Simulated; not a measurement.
**NbInS2: how settings move the results**

An exercise on one series of results from a longer session: the logs are not shown, and one member is left open.

Method: DFT PBE, scalar-relativistic, plane waves, PAW.

### The system as given

The structure is hexagonal, space group P-6m2 (No. 187). Conventional cell: a = 3.339 Å, b = 3.339 Å, c = 8.746 Å, α = 90.00°, β = 90.00°, γ = 120.00°. Around Nb (site symmetry -6m2) lie 6 S at 2.48 Å. In (site symmetry -6m2) is surrounded by 2 S at 2.81 Å. Around S (site symmetry 3m) lie 3 Nb at 2.48 Å and 1 In at 2.81 Å.

As a file:

```cif
data_structure
_symmetry_space_group_name_H-M 'P 1'
_symmetry_Int_Tables_number 1
_cell_length_a 3.3389
_cell_length_b 3.3389
_cell_length_c 8.7456
_cell_angle_alpha 90.000
_cell_angle_beta 90.000
_cell_angle_gamma 120.000
_cell_volume 84.43
loop_
_atom_site_label
_atom_site_type_symbol
_atom_site_fract_x
_atom_site_fract_y
_atom_site_fract_z
_atom_site_occupancy
Nb1 Nb 0.66667 0.33333 0.50000 1
In1 In 0.33333 0.66667 0.00000 1
S1 S 0.33333 0.66667 0.67895 1
S2 S 0.33333 0.66667 0.32105 1
```

The structure comes from the Materials Project (structure only); it is used as listed.

### The base run, which the others are set against

input.yaml reads:

```yaml
crystal:
  lattice:
    - [3.3388606147, 0.0, 0.0]
    - [-1.6694303073, 2.891538112, 0.0]
    - [0.0, 0.0, 8.74560753]
  atoms:
    - { symbol: Nb, position: [0.66666667, 0.33333333, 0.5] }
    - { symbol: In, position: [0.33333333, 0.66666667, 0.0] }
    - { symbol: S, position: [0.33333333, 0.66666667, 0.67894648] }
    - { symbol: S, position: [0.33333333, 0.66666667, 0.32105352] }
basis:
  ecutwfc: 420
kpoints:
  mp_grid: { grid: [15, 15, 6] }
hamiltonian:
  xc: pbe
scf:
  occupations: { method: gaussian, width: 0.1 }
output:
  forces: true
  stress: true
  eigenvalues: true
  populations: true
```

It was run beforehand and gave: -2989.4729 eV/atom at zero smearing, pressure 0.10 GPa, largest force 0.158 eV/Å, no gap on the mesh, in 8 SCF cycles and 5.3 s.

The first run:

input.yaml reads:

```yaml
crystal:
  lattice:
    - [3.3388606147, 0.0, 0.0]
    - [-1.6694303073, 2.891538112, 0.0]
    - [0.0, 0.0, 8.74560753]
  atoms:
    - { symbol: Nb, position: [0.6666666667, 0.3333333333, 0.5] }
    - { symbol: In, position: [0.3333333333, 0.6666666667, 0.0] }
    - { symbol: S, position: [0.3333333333, 0.6666666667, 0.67894648] }
    - { symbol: S, position: [0.3333333333, 0.6666666667, 0.32105352] }
basis:
  ecutwfc: 200
kpoints:
  mp_grid: { grid: [15, 15, 6] }
hamiltonian:
  xc: pbe
scf:
  occupations: { method: gaussian, width: 0.1 }
output:
  forces: true
  stress: true
  eigenvalues: true
```

Among the steps run: Plane-wave cutoff: 200 eV; Plane-wave cutoff: 250 eV; Plane-wave cutoff: 300 eV; Plane-wave cutoff: 350 eV; Plane-wave cutoff: 500 eV; Plane-wave cutoff set to 600 eV.

One table of the session follows, with a row left open; its other results are not shown here.

It belongs to the step «What the plane-wave cutoff changes». 

```
cutoff (eV)  ΔE (meV/atom)  pressure (GPa)  largest change of a force component (eV/Å)
        200           2752           -1.03                                       0.113
        250            356            0.80                                       0.071
        300           30.9            0.18                                       0.011
        350              ?               ?                                           ?
        420           0.65            0.10                                       0.000
        500           0.10            0.09                                       0.000
        600           0.00            0.09                                       0.000
```

Estimate the missing values for cutoff (eV) = 350.

Worked estimate for «ΔE (meV/atom)». A straight line through the neighbours (300, 30.9) and (420, 0.65) gives 30.9 + (0.65 − 30.9) × (350 − 300) / (420 − 300) = 18.30; a parabola fitted to 4 rows on both sides gives -3.72.

The run gave: ΔE (meV/atom): 2.40; pressure (GPa): 0.11; largest change of a force component (eV/Å): 0.000. In «ΔE (meV/atom)» the line misses by +15.90 and the parabola by -6.12.

To keep in mind: Warnings in the runs' records: cutoff below recommended.

Timing: 7 of the runs behind this (PBE single point; inputs of 4 atoms) needed 2.4 to 8.8 s of wall time each (median 3.6 s), on 2 threads (processor not recorded). The program was a development build.
